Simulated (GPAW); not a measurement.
Crystal: KSe.

```
Se K
1.0
     0.00000    3.37271    3.37271
     3.37271    0.00000    3.37271
     3.37271    3.37271    0.00000
Se K
1 1
Cartesian
  3.3727 3.3727 3.3727
  0.0000 0.0000 0.0000
```

The cell comes from a database or a generator and needn't be the stable form of this composition.

Base run:

```yaml
Program: GPAW 26.7.0
Functional: PBEsol
Potentials_or_basis: PAW data sets generated in the run's folder for this functional
Cutoff: 600 eV
Basis: pw
k_mesh: 7 × 7 × 7
Occupations: gaussian, width 0.05 eV
Spin: no spin polarisation
```

Its results: band gap on the k mesh none (metal or under the smearing width); pressure -1.2 GPa.

**Question.** The run is repeated on the same cell with these changes: functional from PBEsol to RPBE; potentials or basis from PAW data sets generated in the run's folder for this functional to the program's PAW data sets (release 1.2.1) made for this functional. What comes out?

**Answer.** Band gap on the k mesh none (metal or under the smearing width); pressure 1.0 GPa.

Wall time of the runs with 2 atoms in the input: RPBE single point, 17 s; PBEsol single point, 18 s. They ran on one thread of Arm Neoverse V1. Each time covers all that its run computed. The hosts were shared, so the times are rough.
